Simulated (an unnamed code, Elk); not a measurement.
Field gradients at the nuclei of MgI$_{2}$

```
CELL_PARAMETERS angstrom
4.19568 0.00000 0.00000
-2.09784 3.63357 0.00000
0.00000 0.00000 7.10573
ATOMIC_POSITIONS crystal
Mg 0.00000 0.00000 0.00000
I 0.33333 0.66667 0.23408
I 0.66667 0.33333 0.76592
```

Atoms are numbered in the order listed.

The conventional cell has a = 4.196 Å, b = 4.196 Å, c = 7.106 Å, α = 90.00°, β = 90.00°, γ = 120.00°. Mg (atom 1) is surrounded by 6 I at 2.94 Å. Around I (atom 2) lie 3 Mg at 2.94 Å.

The cell is the one relaxed in the Materials Project (mp-23205), not relaxed further here; entries there can be hypothetical.

Methods: DFT, r2SCAN, all-electron PAW with datasets made for the crystal, scalar-relativistic (unnamed code); DFT, PBE, all-electron APW+lo, Dirac cores, scalar-relativistic bands (Elk 11.2.3 with local patches); DFT, r2SCAN, PAW with the unnamed code's default frozen-core files, scalar-relativistic (unnamed code).

For the crystal-made all-electron datasets (AE datasets): a Γ-centred 7×7×4 k mesh, Fermi–Dirac smearing of 0.01 eV, cutoff 260 eV (chosen by the program for this cell), no spin polarisation. Elk uses a Γ-centred 7×7×4 k mesh, Fermi–Dirac smearing of 0.0136 eV, R·Kmax = 8 on the mean sphere radius, lmax = 10; Elk's stock basis has no local orbital for empty d or f shells, so empty levels can lie too high; no run of a second program bears this one out, and levels, gaps and moments can depend on Elk's basis and start. PAW takes a cutoff of 500 eV at this cell (files made with PBE, cores remade for this functional). The unnamed-code runs share mesh, smearing and spin set-up.

No spin–orbit coupling: at heavy atoms the gradients can be off by tens of per cent for that reason.

Vzz is the principal value of largest size of the traceless field-gradient tensor, in 10²¹ V/m², and η = (Vxx − Vyy)/Vzz with |Vzz| ≥ |Vyy| ≥ |Vxx|.

```tsv
site	site symmetry	Vzz (η), AE datasets r²SCAN	Vzz (η), Elk PBE	Vzz (η), PAW r²SCAN
Mg1	-3m.	0.04 (η = 0.00)	0.04 (η = 0.00)	0.04 (η = 0.00)
I2	3m.	-5.36 (η = 0.00)	-5.56 (η = 0.00)	-5.31 (η = 0.00)
```

The Cartesian tensor at I2 from AE datasets r²SCAN, in 10²¹ V/m²:

```
 2.68  0.00  0.00
 0.00  2.68  0.00
 0.00  0.00 -5.36
```

**Question.** Taking Q(I-127) = -0.696 b, what quadrupole coupling constant follows at I2 from AE datasets r²SCAN?

**Answer.** Cq = eQVzz/h = 24.180 MHz × -0.696 × (-5.36) = 90.2 MHz.

Wall-clock times with 3 atoms in the input: unnamed code (2 runs), 32 to 39 s each. They ran on one thread (processor not recorded). Each time covers all that its run computed. The unnamed code was a development build.
